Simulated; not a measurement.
The system is TaGa3.

```
Ta Ga
1.0
    -1.89500    1.89500    4.47000
     1.89500   -1.89500    4.47000
     1.89500    1.89500   -4.47000
Ta Ga
1 3
Direct
  0.00000 0.00000 0.00000
  0.25000 0.75000 0.50000
  0.75000 0.25000 0.50000
  0.50000 0.50000 0.00000
```

* Program: an electronic-structure code
* Task: relaxation of cell and atoms
* Functional: PBE
* Potentials or basis: built-in PAW
* Cutoff: 420 eV (not typed: the program's choice for these potentials)
* k mesh: 10 × 10 × 10
* Occupations: fermi-dirac, width 0.05 eV
* Spin: no spin polarisation

At the start: volume 16.05 Å³/atom.

How do energy, volume and symmetry change on relaxing?

It ends after 5 steps; space group I4/mmm (No. 139, to 0.05 Å).

Step by step:
```csv
step,energy change (eV),largest force (eV/Å),volume (Å³)
1,0.0000,0.0000,64.21
2,-0.0120,0.0000,63.48
3,-0.0249,0.0000,64.20
4,-0.0249,0.0000,64.18
5,-0.0248,0.0000,64.18
```

Final structure:
```xyz
4
Lattice="-1.9146 1.9146 4.3774 1.9146 -1.9146 4.3774 1.9146 1.9146 -4.3774" Properties=species:S:1:pos:R:3 pbc="T T T"
Ta    0.0000    0.0000    0.0000
Ga    1.9146    0.0000    2.1887
Ga    0.0000    1.9146    2.1887
Ga    0.0000    0.0000    4.3774
```

Caveat: the plane-wave basis is chosen anew once the cell has moved, so the energies of steps on either side of that aren't comparable.

The PBE cell relaxation behind this (4 atoms in its input) took 25 s of wall time on 2 threads of Intel Xeon Platinum 8375C (Ice Lake), with a peak memory of 0.56 GiB. Launch command: `dft run input.yaml --threads 2 --pin off --max-ram 5632MiB --backend cpu --events-out ev --progress --plain --runs-dir out`. The host was shared, so the time is rough. The program was a development build.
